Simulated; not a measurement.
Nb2O5: moving O off its site

Nb2O5, C2/m, a = 12.868 Å, b = 3.820 Å, c = 3.958 Å, β = 90.7°. The structure is a Materials Project entry; whether it is the stable form wasn't checked. The program: PBEsol, PAW, 420 eV, Γ-centred 8×8×8 mesh on 7 atoms, Gaussian smearing 0.05 eV; no spin polarisation.

```yaml
crystal:
  lattice:
    - [6.43409, -1.91020, 0.01018]
    - [6.43409, 1.91020, 0.01018]
    - [-0.05191, 0.00000, 3.95799]
  atoms:
    - { symbol: Nb, position: [0.85338, 0.85338, 0.93762] }
    - { symbol: Nb, position: [0.14662, 0.14662, 0.06238] }
    - { symbol: O, position: [0.85114, 0.85114, 0.48675] }
    - { symbol: O, position: [0.14886, 0.14886, 0.51325] }
    - { symbol: O, position: [0.00000, 0.00000, 0.00000] }
    - { symbol: O, position: [0.68485, 0.68485, 0.00376] }
    - { symbol: O, position: [0.31515, 0.31515, 0.99624] }
```

Atom 3 (O) moves by x along the unit vector (0.577, 0.577, 0.577), with its periodic images; all else is held. y is the free energy of the cell over the start, F the force along the path summed over the moved atoms.

```
 x (Å) y (meV) F (eV/Å)
-0.600   1322.2      3.94
-0.400    650.9      2.84
-0.200    186.9      1.74
 0.000      0.0      0.00
 0.100     56.0     -1.15
 0.200    233.5     -2.42
 0.300    540.8     -3.73
 0.400    976.2     -4.96
 0.500   1525.8     -5.99
 0.600        ?         ?
```

Q: Fit y = c2 x² + c3 x³ + c4 x⁴ to the energies of the other rows, give the force constant, and predict energy and force of the missing row.

A: Least squares on the rows shown. y = 5188.8 x² + 2222.1 x³ − 558.38 x⁴. The force constant is 2 c2 = 10.4 eV/Å² (for all images moving together, not for a lone atom). The force −dy/dx at the missing row is -8.14 eV/Å (computed -6.70). At x = 0.600 the fit asked for gives 2275.6 meV. The run gave 2163.5 meV, so the fit is 112.1 meV too high, 5.2 % of the span of the series, against an rms of 13.8 meV on the fitted rows. The row lies outside the fitted range. With a term in x⁵ added, a fit to the same known rows predicts 2153.3 meV, so most of the miss is curvature that the known rows already hold.

Cost: 10 of the runs behind this (PBEsol single point; inputs of 7 atoms) took 21 to 29 s of wall time each (median 24 s), on 2 threads of Intel Xeon 6975P-C (Granite Rapids) or Intel Xeon at 2.7 GHz. Launch command: `dft run input.yaml --threads 2 --pin off --max-ram 5120MiB --backend cpu --events-out ev --progress --plain --runs-dir out`. The hosts were shared, so the times are rough. The program was a development build.
